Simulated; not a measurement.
SrGaGeH, DFT, PBEsol, all-electron LAPW, scalar-relativistic, run on 1 thread of Arm Neoverse V1 on a shared host.

The cell is COD entry 4124013, as deposited and not checked against the literature; nothing was relaxed. The listed cell was then made from it by scaling, straining or moving an atom.

Command: `dft run input.yaml --threads 1 --pin off --max-ram 4096MiB --backend cpu --events-out ev --progress --plain --runs-dir out`

```yaml
crystal:
  lattice:
    - [4.2079809465, 0.0, 0.0]
    - [-2.1039904733, 3.6442183984, 0.0]
    - [0.0, 0.0, 4.9524808123]
  atoms:
    - { symbol: Sr, position: [0.0, 0.0, 0.0] }
    - { symbol: Ga, position: [0.6666666667, 0.3333333333, 0.5585] }
    - { symbol: Ge, position: [0.3333333333, 0.6666666667, 0.4402] }
    - { symbol: H, position: [0.6666666667, 0.3333333333, 0.9056] }
kpoints:
  mp_grid: { grid: [8, 8, 6] }
  band_path:
    path:
      - [0.0, 0.0, 0.0]
      - [0.5, 0.0, 0.0]
      - [0.3333333333, 0.3333333333, 0.0]
      - [0.0, 0.0, 0.0]
      - [0.0, 0.0, 0.5]
      - [0.5, 0.0, 0.5]
      - [0.3333333333, 0.3333333333, 0.5]
      - [0.0, 0.0, 0.5]
      - [0.5, 0.0, 0.5]
    npoints: 5
scf:
  occupations: { method: fermi_dirac, width: 0.03 }
hamiltonian:
  xc: pbesol
  pseudopotentials: { kind: all_electron, lapw: { basis_error: 0.001 } }
output:
  forces: true
  stress: true
  eigenvalues: true
```

Problem. How large is the problem that the program sets up?

Solution. 50 irreducible k-points, 1239 plane waves at Γ, 44 bands.

Problem. About how long does it take, and how much memory does it use?

Solution. 2.3 min of wall time for 10 SCF iterations, with a peak of 0.59 GiB. Times on shared machines scatter by tens of per cent.
